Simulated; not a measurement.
The following input was run with an electronic-structure code.

```yaml
crystal:
  lattice:
    - [2.1369967767, 1.2337956642, 9.0832175869]
    - [-2.1369967767, 1.2337956642, 9.0832175869]
    - [0.0, -2.4675913285, 9.0832175869]
  atoms:
    - { symbol: Sr, position: [0.0, 0.0, 0.0] }
    - { symbol: Sn, position: [0.2100410264, 0.2100410264, 0.2100410264] }
    - { symbol: Sn, position: [0.7899589736, 0.7899589736, 0.7899589736] }
    - { symbol: As, position: [0.4061922087, 0.4061922087, 0.4061922087] }
    - { symbol: As, position: [0.5938077913, 0.5938077913, 0.5938077913] }
basis:
  ecutwfc: 420
kpoints:
  mp_grid: { grid: [12, 12, 12] }
  band_path:
    path:
      - [[0.0, 0.0, 0.0], [0.5, 0.5, 0.5], [0.82103303, 0.17896697, 0.5]]
      - [[0.5, -0.17896697, 0.17896697], [0.5, 0.0, 0.0], [0.0, 0.0, 0.0], [0.33948348, -0.33948348, 0.0]]
      - [[0.66051652, 0.0, 0.33948348], [0.5, 0.0, 0.5], [0.0, 0.0, 0.0]]
    npoints: 14
hamiltonian:
  xc: pbe
scf:
  occupations: { method: gaussian, width: 0.01 }
  n_extra_bands: 12
output:
  forces: true
  stress: true
  eigenvalues: true
  populations: true
  dos: { projected: true, de: 0.02, nscf_kmesh: { grid: [18, 18, 18] } }
  bader: true
```

Run as
```bash
dft run input.yaml --threads 1 --pin off --max-ram 2560MiB --backend cpu --events-out ev --progress --plain --runs-dir out
```

All numbers below come from DFT PBE, scalar-relativistic, plane waves, PAW.

From the run's log, abridged:

```
scf.n_extra_bands = 12 over 34 filled bands (N_el = 68.0): the run solves 46 bands
Pseudopotentials: kind: paw
Pseudopotential: Sr, paw, valence charge 10, recommended cutoff 420 eV (normal)
Pseudopotential: Sn, paw, valence charge 14, recommended cutoff 420 eV (normal)
Pseudopotential: As, paw, valence charge 15, recommended cutoff 420 eV (normal)
Functional definition: PBE
Crystal: 5 atoms, lattice volume = 143.694 Å³
Basis set: ecut = 420 eV, 2821 PW (Γ), FFT grids on a1−a3, a2−a3, a3, exchange–correlation on 60×60×128 points (8 copies of the dense FFT grid, shifted against one another)
Bands: 46, of which v1, the nominal top of the filled ones, is band 34 counted from 1 (33 counted from 0)
Symmetry: 12 space group operations
Space group: R-3m (ITA 166), of the structure as read, at distance tolerance 5.2e-5 Å
k-points: 189 of 1728
Initial density: superposition of atomic densities (neutral atoms: chi_scale 0, normalization atom), corrected by the library's trained network
Initial wavefunctions: pseudopotential atomic-orbital guess
Functional: x = pbe(κ = 0.804, μ = 0.21951497), c = pbe(β = 0.06672455)
SCF iter   1: F=—  HF=-25307.698362 eV  |F-HF|=—  |Δ(HF+E_count)|=         —  Δρ=1.62e-3  dr2=8.21e-3  ethr=1.77e-3  ⟨swp⟩=8.1  Hψ=41977  notcnv=0  defer=89
SCF iter   2: F=—  HF=-25307.698074 eV  |F-HF|=—  |Δ(HF+E_count)|=   2.88e-4  Δρ=1.04e-3  dr2=6.18e-3  ethr=1.21e-5  ⟨swp⟩=3.0  Hψ=17153  notcnv=0  defer=1119
SCF iter   3: F=—  HF=-25307.697290 eV  |F-HF|=—  |Δ(HF+E_count)|=   7.84e-4  Δρ=5.28e-4  dr2=8.08e-4  ethr=9.09e-6  ⟨swp⟩=2.4  Hψ=9869  notcnv=0  defer=1119
SCF iter   4: F=—  HF=-25307.697306 eV  |F-HF|=—  |Δ(HF+E_count)|=   1.63e-5  Δρ=1.93e-4  dr2=3.88e-4  ethr=1.19e-6  ⟨swp⟩=2.0  Hψ=10341  notcnv=0  defer=1119
SCF iter   5: F=—  HF=-25307.697251 eV  |F-HF|=—  |Δ(HF+E_count)|=   5.53e-5  Δρ=5.25e-5  dr2=7.31e-6  ethr=5.71e-7  ⟨swp⟩=2.0  Hψ=8541  notcnv=0  defer=1119
SCF iter   6: F=—  HF=-25307.697260 eV  |F-HF|=—  |Δ(HF+E_count)|=   8.99e-6  Δρ=1.88e-5  dr2=8.99e-7  ethr=1.07e-8  ⟨swp⟩=2.0  Hψ=13816  notcnv=0  defer=1119
SCF iter   7: F=—  HF=-25307.697260 eV  |F-HF|=—  |Δ(HF+E_count)|=   1.55e-7  Δρ=7.43e-6  dr2=1.92e-7  ethr=1.32e-9  ⟨swp⟩=2.0  Hψ=13812  notcnv=0  defer=1119
SCF iter   8: F=-25307.697260 eV  HF=-25307.697260 eV  |F-HF|=4.26e-9  |Δ(HF+E_count)|=   5.93e-8  Δρ=2.80e-6  dr2=2.46e-8  ethr=1.47e-10  ⟨swp⟩=10.9  Hψ=40673  notcnv=0
SCF 1 converged in 8 iterations: F = -25307.697260 eV  dr2 = 2.46e-8
SCF converged after 8 iterations
Free energy (F): -25307.697260 eV
Harris-Foulkes:  -25307.697260 eV  (|F-HF|=4.26e-9)
Internal energy: -25307.697260 eV  (E = F + TS)
E sigma→0 (E₀):  -25307.697260 eV
Fermi energy:    9.299204 eV
--- Per-component energies (eV) ---
  E_band       = -799.531862
  E_kinetic    = 822.974621
  E_local      = -6486.595348  (includes V_loc(G=0)·N_el)
  E_nonlocal   = -1204.813208
  E_hartree    = 3432.483943
  E_xc         = -1097.469863
  E_vxc        = -513.113145  (∫ρ·V_xc dr)
  E_paw        = -14635.088054  (= ΣΔE_a)
  E_vpaw       = -282.955978  (= ΣTr[D̂ρ^β])
  E_aug_tail   = 0.000014  (compensation charges beyond the density's cutoff)
  E_ewald      = -6139.189366
  E_smearing   =  0.000000  (= −TS)
--- Forces (eV/Å), atoms counted from 1 ---
  atom   1  Sr     0.00000000     0.00000000     0.00000000
  atom   2  Sn     0.00000000     0.00000000    -0.00206269
  atom   3  Sn     0.00000000     0.00000000     0.00206269
  atom   4  As     0.00000000     0.00000000    -0.00188677
  atom   5  As     0.00000000     0.00000000     0.00188677
--- Stress (GPa, compression-positive) ---
        0.003276       0.000000       0.000000
        0.000000       0.003276       0.000000
        0.000000       0.000000       0.003280
  P = ⅓ Tr σ = 0.0033 GPa (0.033 kbar)
--- Band table (eV; the first three rows and the last of 189) ---
  k-point 0: bands = ["-26.5829", "-26.2552", "-26.2552", "-26.2551", "-26.2551", "-26.2272", "-26.2272", "-26.2271", "-26.2271", "-26.2135", "-26.2135", "-12.6243", "-12.6243", "-12.5946", "-12.5946", "-12.5753", "-12.5569", "-12.5569", "-12.5404", "-12.5305", "-12.5305", "-8.7205", "-8.5491", "-8.5491", "-2.8638", "-2.3080", "1.5732", "4.4124", "6.8079", "7.4895", "7.4895", "7.9014", "7.9014", "9.2030", "9.3604", "10.3831", "10.3831", "11.7666", "12.0070", "12.1273", "12.1273", "12.3432", "12.3432", "14.0530", "14.0530", "14.4868"]
  k-point 1: bands = ["-26.5824", "-26.2551", "-26.2551", "-26.2551", "-26.2550", "-26.2272", "-26.2272", "-26.2271", "-26.2270", "-26.2135", "-26.2135", "-12.6241", "-12.6237", "-12.5948", "-12.5932", "-12.5740", "-12.5577", "-12.5575", "-12.5421", "-12.5304", "-12.5302", "-8.7159", "-8.5636", "-8.5520", "-2.8002", "-2.2678", "1.6108", "4.2635", "6.7004", "7.3538", "7.4487", "7.4488", "7.7102", "9.1501", "9.7572", "10.5292", "10.6366", "11.5341", "11.8330", "11.9943", "12.0789", "12.4277", "12.5608", "13.9956", "14.2411", "14.8211"]
  k-point 2: bands = ["-26.5812", "-26.2551", "-26.2550", "-26.2550", "-26.2547", "-26.2272", "-26.2272", "-26.2271", "-26.2266", "-26.2134", "-26.2134", "-12.6234", "-12.6223", "-12.5954", "-12.5892", "-12.5702", "-12.5603", "-12.5590", "-12.5458", "-12.5304", "-12.5295", "-8.7035", "-8.6025", "-8.5599", "-2.6151", "-2.1517", "1.7011", "3.8549", "6.0321", "7.0641", "7.2979", "7.3531", "7.4041", "8.6021", "10.1796", "10.7680", "10.9897", "11.1242", "11.8219", "11.8317", "12.1952", "12.6474", "13.1416", "14.3161", "14.7739", "15.2197"]
  k-point 188: bands = ["-26.5829", "-26.2552", "-26.2552", "-26.2551", "-26.2551", "-26.2272", "-26.2272", "-26.2271", "-26.2271", "-26.2135", "-26.2135", "-12.6243", "-12.6243", "-12.5946", "-12.5946", "-12.5753", "-12.5569", "-12.5569", "-12.5405", "-12.5305", "-12.5305", "-8.7207", "-8.5491", "-8.5491", "-2.6312", "-2.5913", "1.8584", "3.8421", "7.4804", "7.4804", "7.7118", "7.9010", "7.9010", "8.5733", "9.3723", "10.8054", "10.8054", "11.1396", "11.2958", "11.2958", "12.2692", "12.2692", "12.8528", "14.8110", "15.0932", "15.0932"]
--- Löwdin populations: 5 sites ---
  site symbol q [e]
     0     Sr      8.4253
     1     Sn     13.7975
     2     Sn     13.7975
     3     As     15.8100
     4     As     15.8100
  spilling = 0.005290 (of n_electrons = 68.000000)
--- Bader charges: 5 sites ---
  site symbol charge [e]  shift [e]
     0     Sr      1.3539     0.0000
     1     Sn      0.4813     0.0000
     2     Sn      0.4813     0.0000
     3     As     -1.1582     0.0000
     4     As     -1.1582     0.0000
  estimated error of the sums over rays = 4.0e-4 e
```

The calculation finished and met its thresholds.

It took 10 min on 1 thread of Intel(R) Xeon(R) Processor @ 2.50GHz (Skylake/Cascade Lake), on a shared host, peak memory 2.1 GiB.